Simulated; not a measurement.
**Competing spin states in ZrVF₆**

```xyz
16
Lattice="0.0000 8.1210 8.1210 4.0605 0.0000 4.0605 4.0605 4.0605 0.0000" Properties=species:S:1:pos:R:3 pbc="T T T"
Zr    0.0000    0.0000    0.0000
V     4.0605    4.0605    4.0605
F     4.0605    1.9957    4.0605
F     6.1253    4.0605    4.0605
F     4.0605    6.1253    4.0605
F     1.9957    4.0605    4.0605
F     4.0605    4.0605    1.9957
F     4.0605    4.0605    6.1253
Zr    0.0000    4.0605    4.0605
V     4.0605    8.1210    8.1210
F     4.0605    6.0562    8.1210
F     6.1253    8.1210    8.1210
F     4.0605   10.1858    8.1210
F     1.9957    8.1210    8.1210
F     4.0605    8.1210    6.0562
F     4.0605    8.1210   10.1858
```

Computed with plane-wave PAW DFT: PBE, 420 eV cutoff, 3×6×6 Γ-centred mesh, fermi-dirac occupations of width 0.050 eV. The atoms are fixed and numbered as listed; spin is collinear, without spin-orbit coupling.

Different starts of the self-consistent cycle ended in different solutions. Their moments in μB:

```tsv
state	V2	V10	other atoms together	size of the net moment a cell
A	2.18	2.18	0.18	6.00
B	2.17	-2.17	0.00	0.00
C	0.00	0.00	0.00	0.00
```

Site moments are taken in small spheres that don't touch (radius about 0.4 of the atom's shortest bond), so those of the magnetic atoms read low, and they needn't add up to the net moment. State C was run without spin polarisation.

Problem. Rank the states by energy at zero smearing.

Solution. State B (antiparallel, compensated) is lowest; A (parallel moments) lies 1.2 meV above it, C (without moments) lies 221 meV above it, all counted an atom of the cell.

Problem. Compare the parallel order A with the antiparallel order B.

Solution. Between A and B the moments keep their size (2.18 against 2.17 μB in the mean), so the difference mostly measures the exchange between the flipped sites: the antiparallel order gains 9 meV for each V atom. The nearest flipped pair stands 5.74 Å apart. No flipped pair shares an anion, so the coupling runs over more than one atom.

Problem. What does magnetism gain here?

Solution. 221 meV an atom of the cell, or 1772 meV for each V atom, against state C, which has none. A run without spin would miss this and give wrong energies and forces. That state isn't the paramagnet, which keeps its moments, so this is no ordering energy.

The cell is that of a Crystallography Open Database entry, unchanged but doubled along one cell vector so that moments can oppose.

Caveats: only orders that fit this cell and collinear spins were tried, so the true order may need a larger cell or canted moments; atoms and cell are not relaxed, and each state would relax in its own way; semilocal functionals without U often misplace the states of 3d oxides, halides and chalcogenides; the k mesh is coarse, so differences of a few meV are uncertain where a state is a metal; one start a pattern, so a lower state of the same pattern may exist; the nearest magnetic atoms form triangles, which frustrates antiparallel coupling, so the true order may be non-collinear or need another cell; the atoms stand off equilibrium, with forces up to 0.7 eV/Å.
